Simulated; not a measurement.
# WO3 with fluorine replacing O: gradients before and after relaxing the atoms

Start: a cell of WO3 (space group Pnma) built from a structure deposited in the COD, with all atoms left at the host's positions.

Space group Pm (No. 6); a = 7.5700, b = 7.3410, c = 7.7540 Å.

```
site  Wyckoff  site symmetry       x       y       z
  W1       1a              m  0.0300  0.0000  0.4680
  W2       1b              m  0.4700  0.5000  0.9680
  W3       1a              m  0.5300  0.0000  0.0320
  W4       1b              m  0.9700  0.5000  0.5320
  W5       1a              m  0.0290  0.0000  0.9690
  W6       1b              m  0.4710  0.5000  0.4690
  W7       1a              m  0.5290  0.0000  0.5310
  W8       1b              m  0.9710  0.5000  0.0310
   F       1a              m  0.0040  0.0000  0.7380
 O10       1b              m  0.4960  0.5000  0.2380
 O11       1a              m  0.5040  0.0000  0.7620
 O12       1b              m  0.9960  0.5000  0.2620
 O13       2c              1  0.0000  0.7500  0.0000
 O14       2c              1  0.5000  0.7500  0.5000
 O17       2c              1  0.0000  0.7500  0.5000
 O18       2c              1  0.5000  0.7500  0.0000
 O21       1a              m  0.0150  0.0000  0.2240
 O22       1b              m  0.4850  0.5000  0.7240
 O23       1a              m  0.5150  0.0000  0.2760
 O24       1b              m  0.9850  0.5000  0.7760
 O25       1a              m  0.2690  0.0000  0.9730
 O26       1b              m  0.2310  0.5000  0.4730
 O27       1a              m  0.7690  0.0000  0.5270
 O28       1b              m  0.7310  0.5000  0.0270
 O29       1a              m  0.2780  0.0000  0.5290
 O30       1b              m  0.2220  0.5000  0.0290
 O31       1a              m  0.7780  0.0000  0.9710
 O32       1b              m  0.7220  0.5000  0.4710
```

One atom of each set is listed.

Method: Kohn–Sham DFT, PBE, plane waves and PAW, scalar-relativistic, 420 eV cutoff, Γ-centred 3×3×3 k-points, Fermi–Dirac smearing 0.01 eV, cell charge +1.

The largest force at the start is 6.6 eV/Å. Relaxing the ions at fixed cell moves them by 0.662 Å at most (atom 31, O) and 0.294 Å rms.

```csv
site,moved (Å),first shell before,first shell after,V_zz before (10²¹ V/m²),η before
W1,0.082,"5 O at 1.87–2.03 Å, 1 F at 2.10 Å","5 O at 1.77–2.06 Å, 1 F at 2.20 Å",-40.5,0.81
W2,0.088,6 O at 1.87–2.10 Å,6 O at 1.76–2.18 Å,-26.7,0.57
W4,0.013,6 O at 1.87–2.10 Å,6 O at 1.76–2.20 Å,-25.2,0.50
W5,0.227,"1 F at 1.80 Å, 5 O at 1.82–1.98 Å","5 O at 1.76–2.08 Å, 1 F at 2.00 Å",31.1,0.23
W6,0.059,6 O at 1.80–1.98 Å,6 O at 1.76–2.18 Å,9.26,0.34
W7,0.095,6 O at 1.80–1.98 Å,6 O at 1.76–2.20 Å,10.78,0.38
W8,0.098,6 O at 1.80–1.98 Å,6 O at 1.76–2.16 Å,-11.00,0.59
F,0.288,"2 W at 1.80–2.10 Å, angle 169°","2 W at 2.00–2.20 Å, angle 150°",11.71,0.23
O11,0.497,"2 W at 1.80–2.10 Å, angle 169°","2 W at 1.76–2.18 Å, angle 166°",4.29,0.23
O18,0.032,"2 W at 1.87 Å, angle 180°","2 W at 1.87–1.88 Å, angle 176°",4.63,0.43
O21,0.484,"2 W at 1.90–1.98 Å, angle 173°","2 W at 1.82–1.92 Å, angle 162°",5.47,0.46
O22,0.422,"2 W at 1.90–1.98 Å, angle 173°","2 W at 1.76–2.18 Å, angle 167°",2.85,0.69
O24,0.334,"2 W at 1.90–1.98 Å, angle 173°","2 W at 1.76–2.16 Å, angle 154°",2.85,0.02
O25,0.171,"2 W at 1.82–2.03 Å, angle 168°","2 W at 1.76–2.15 Å, angle 150°",-3.82,0.81
O28,0.547,"2 W at 1.82–2.03 Å, angle 168°","2 W at 1.78–2.10 Å, angle 160°",4.04,0.31
O31,0.662,"2 W at 1.90–1.94 Å, angle 166°","2 W at 1.78–2.08 Å, angle 163°",5.06,0.34
```

(1) What are V_zz and η after the relaxation?

Results:

(1) 

| site | V_zz after | η after | change of V_zz |
| --- | --- | --- | --- |
| W1 | 46.5 | 0.58 | – |
| W2 | -16.30 | 0.96 | +10.36 |
| W4 | 18.92 | 0.47 | – |
| W5 | 43.0 | 0.76 | +11.92 |
| W6 | -18.74 | 0.76 | – |
| W7 | -25.8 | 0.57 | – |
| W8 | 13.55 | 0.12 | – |
| F | 13.54 | 0.24 | +1.83 |
| O11 | 1.86 | 0.97 | -2.43 |
| O18 | 5.84 | 0.18 | +1.21 |
| O21 | 5.57 | 0.03 | +0.10 |
| O22 | 1.86 | 0.01 | -0.99 |
| O24 | -2.81 | 0.40 | – |
| O25 | 3.12 | 0.88 | – |
| O28 | -3.44 | 0.70 | – |
| O31 | 2.73 | 0.35 | -2.33 |

The largest change of V_zz along a kept axis is on W5, from 31.1 to 43.0. In per cent, |V_zz| changes by -39 to +38 on W, +16 on F, -57 to +26 on O (all sites that start above 0.5, bar those whose gradient vanishes or changes sign or whose main axis turns by over 40°). Where |V_zz| stays above 0.1 and the axes keep their order, η moves most on O22, from 0.69 to 0.01. On W5, F, O11 V_xx and V_yy change places (or their axes turn by over 50°), so the two values of η hide a larger change. On W1, W4, W8, W7, W6, O28, O25, O24 and 1 more site (not all in the table) the largest principal value lies along another axis in the second run, so the two V_zz can't be compared directly. The table leaves out 12 of the 28 sites, with |V_zz| up to 32.73; their tensors move by 12.64 at most along any direction. The statements above cover all sites. The host's own positions weren't relaxed first, so part of the change far from the defect can be the host's relaxation.

The defect repeats with the cell of 32 atoms, so it feels its images: sites between two images don't show the values beside a lone defect, and zeros or small values of η there can come from the images' arrangement. O and W carry a gradient in the pure host already, so the values there aren't the defect's effect alone. A uniform background compensates the cell's charge. Without spin–orbit coupling the gradients at and beside W can be off by some per cent, at some sites by more.
Before: Forces reach 2.6 eV/Å even beyond 5.5 Å from the defect, so the host's positions may themselves be off equilibrium. The cell keeps the host's lattice, where the PBE pressure is 7 GPa (in a charged cell this depends on the convention for the mean potential). The neighbours have not yet relaxed around the defect (largest force 6.6 eV/Å), so the values at and beside it are those of a strained start, not of the defect in a real crystal.
After: The relaxation keeps the site symmetry m of the start, so the impurity can move only within its mirror plane; a start off the site could end lower. The cell keeps the host's lattice, where the PBE pressure is 6 GPa (in a charged cell this depends on the convention for the mean potential).

Of two timed runs behind this (inputs of 32 atoms), the shorter took 2.5 min of wall time and the longer 15 min, on one thread of Arm Neoverse V2. Launch command: `dft run input.yaml --threads 1 --pin off --max-ram 3072MiB --backend cpu --events-out ev --progress --plain --runs-dir out`. The machines were shared with other jobs. The program was a development build.
